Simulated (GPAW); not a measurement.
Set up this calculation in GPAW 26.7.0, as an ASE script.

| Item | Value |
| --- | --- |
| Task | equation of state |
| Functional | BLYP |
| Potentials or basis | PAW data sets generated in the run's folder for this functional |
| Cutoff | 600 eV |
| Basis | pw |
| k mesh | 6 × 6 × 6 |
| Occupations | fermi-dirac, width 0.05 eV |
| Spin | no spin polarisation |
| Eigensolver | davidson |
| Maxiter | 150 |
| Eos scales | [0.94, 0.96, 0.98, 1.0, 1.02, 1.04, 1.06] |

The structure of PbS (Galena) lies in PbS.cif:

```cif
data_PbS
_cell_length_a 4.19420387
_cell_length_b 4.19420387
_cell_length_c 4.19420387
_cell_angle_alpha 60.00000000
_cell_angle_beta 60.00000000
_cell_angle_gamma 60.00000000
_space_group_name_H-M_alt 'P1'
_space_group_name_Hall 'P 1'
_space_group_IT_number 1
loop_
_space_group_symop_operation_xyz
'x,y,z'
loop_
_atom_site_label
_atom_site_type_symbol
_atom_site_symmetry_multiplicity
_atom_site_Wyckoff_symbol
_atom_site_fract_x
_atom_site_fract_y
_atom_site_fract_z
_atom_site_occupancy
Pb1 Pb 1 a 0.0000000000 0.0000000000 0.0000000000 1
S1 S 1 a 0.5000000000 0.5000000000 0.5000000000 1
```

These files were run (other wordings do the same):

run.py

```python
from ase.eos import EquationOfState
from ase.io import Trajectory, read
from ase.units import GPa
from gpaw import GPAW, PW, setup_paths

setup_paths.insert(0, '.')

atoms = read('PbS.cif')

traj = Trajectory('eos.traj', 'w')
volumes, energies = [], []
for x in [0.94, 0.96, 0.98, 1.0, 1.02, 1.04, 1.06]:
    a = atoms.copy()
    a.set_cell(atoms.cell * x**(1 / 3), scale_atoms=True)
    calc = GPAW(mode=PW(600),
                xc='BLYP',
                kpts={'size': (6, 6, 6), 'gamma': True},
                occupations={'name': 'fermi-dirac', 'width': 0.05},
                nbands=19,
                convergence={'density': 1e-05, 'energy': 1e-05},
                eigensolver='davidson',
                maxiter=150,
                txt=f'eos-{x:.2f}.txt')
    a.calc = calc
    energies.append(a.get_potential_energy(force_consistent=True))
    volumes.append(a.get_volume())
    p = -a.get_stress()[:3].mean() / GPa
    calc.write(f'eos-{x:.2f}.gpw')
    traj.write(a)
    print(f'{x:.2f} {volumes[-1]:10.4f} A^3 {energies[-1]:14.6f} eV {p:9.3f} GPa', flush=True)

v0, e0, B = EquationOfState(volumes, energies, eos='birchmurnaghan').fit()
print(f'V0 = {v0:.4f} A^3, E0 = {e0:.6f} eV, B0 = {B / GPa:.2f} GPa')
```

Potentials or basis: PAW data sets generated in the run's folder for this functional, pw.

Command:

```console
$ gpaw-setup -f BLYP Pb S
$ OMP_NUM_THREADS=1 python run.py
```

Results of the run:

```yaml
Equilibrium_volume: "28.83 Å³/atom (rough: see the caveat)"
Bulk_modulus: 46 GPa (rough)
```

Caveat: the minimum lies near or beyond the end of the volumes run.

Wall time 70 s on 1 thread of Arm Neoverse V1, with other jobs on the host, peak memory 0.23 GiB.
